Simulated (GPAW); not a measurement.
Crystal: MgTe.

```
Te Mg
1.0
     4.52000    0.00000    0.00000
    -2.26000    3.91443    0.00000
     0.00000    0.00000    7.33000
Te Mg
2 2
Direct
  0.66667 0.33333 0.88500
  0.33333 0.66667 0.38500
  0.66667 0.33333 0.50000
  0.33333 0.66667 0.00000
```

Program: GPAW 26.7.0. Alike in all runs: task band structure; cell as given; cutoff (eV) 800; smearing fermi-dirac 0.05 eV.

Q: Order these runs on this cell by their band gap on the k mesh, lowest first.
A. level PBEsol; potentials or basis PAW data sets generated in the run's folder for this functional, pw; spin off; k mesh 7 × 7 × 4; band points 100
B. level PBEsol; potentials or basis PAW data sets generated in the run's folder for this functional, pw; spin SOC, no magnetisation; k mesh 5 × 5 × 3; band points 100; spin axis theta (degrees) 0; spin axis phi (degrees) 0; soc after scf second variation
C. level RPBE; potentials or basis the program's PAW data sets (release 1.2.1) made for this functional, pw; spin off; k mesh 7 × 7 × 4; band points 80

A: B (2.17 eV), A (2.45 eV), C (2.76 eV).

Caveats: spin-orbit coupling is left out, which moves the levels of the heavy elements (some runs); spin-orbit coupling was added after a scalar SCF, so levels and gaps hold it while energy, forces, pressure and moments don't (some runs); this program's spin-orbit splittings come out too wide for heavy elements (some runs).

Wall-clock times with 4 atoms in the input: PBEsol band structure (2 runs), 3.5 to 4.1 min each; RPBE band structure, 3.9 min. They ran on one thread of Intel Xeon 6975P-C (Granite Rapids). Each time covers all that its run computed. The hosts were shared with other jobs, which can slow a run.
